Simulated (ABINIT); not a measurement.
# CaF2 in ABINIT: convergence with tolvrs

Input of the first run (tolvrs 0.01); the others differ in this setting and in those tied to it:

The input run.abi:

```
# Pseudopotentials
pp_dirpath "./"
pseudos "Ca.upf, F.upf"

# Structure
acell 7.0856660543 7.0856660543 5.7124417638
rprim
     1.0000000000     0.0000000000     0.0000000000
     0.0000000000     1.0000000000     0.0000000000
     0.0000000000     0.0000000000     1.0000000000
ntypat 2
znucl 20 9
natom 3
typat 1 2 2
xcart
     0.0000000000     0.0000000000     2.8562208819
     3.5428330271     0.0000000000     0.0000000000
     0.0000000000     3.5428330271     0.0000000000

# Plane-wave basis
ecut 42.0

# k points
kptopt 1
ngkpt 7 7 9
nshiftk 1
shiftk 0.0 0.0 0.0

# Exchange and correlation
ixc 7

# Bands and occupations
nband 16
occopt 6
tsmear 0.05 eV

# SCF cycle
nstep 100
tolvrs 0.01

# Output
iomode 3
prtwf 0
prtden 0
prteig 0
prtebands 0
enunit 2
```

Potentials or basis: PseudoDojo NC SR LDA v0.4.1 standard.

Command:

```console
$ abinit run.abi > log 2>&1
```

The cell comes from a database or a generator and needn't be the stable form of this composition.

Hardware: 1 thread of Arm Neoverse V2, on a shared host.

```
tolvrs  energy less the tightest run (meV/atom)  pressure (GPa)  SCF cycles  CPU time (s)  peak memory (GiB)
  0.01                                     0.00           -8.46           5            48               0.11
 0.001                                     0.00           -8.33           6            54               0.11
0.0001                                     0.00           -8.36           7            61               0.11
 1e-05                                     0.00           -8.35           8            68               0.11
 1e-06                                     0.00           -8.35           8            68               0.11
 1e-08                                     0.00           -8.35          10            82               0.11
 1e-10                                     0.00           -8.35          11            88               0.11
 1e-13                                     0.00           -8.35          13           100               0.11
```

Against the tightest run, the energy stays within 1 meV/atom from 0.01 on; the pressure stays within 0.1 GPa from 0.001 on. The tightest run that finished is the yardstick and may itself not be fully converged.
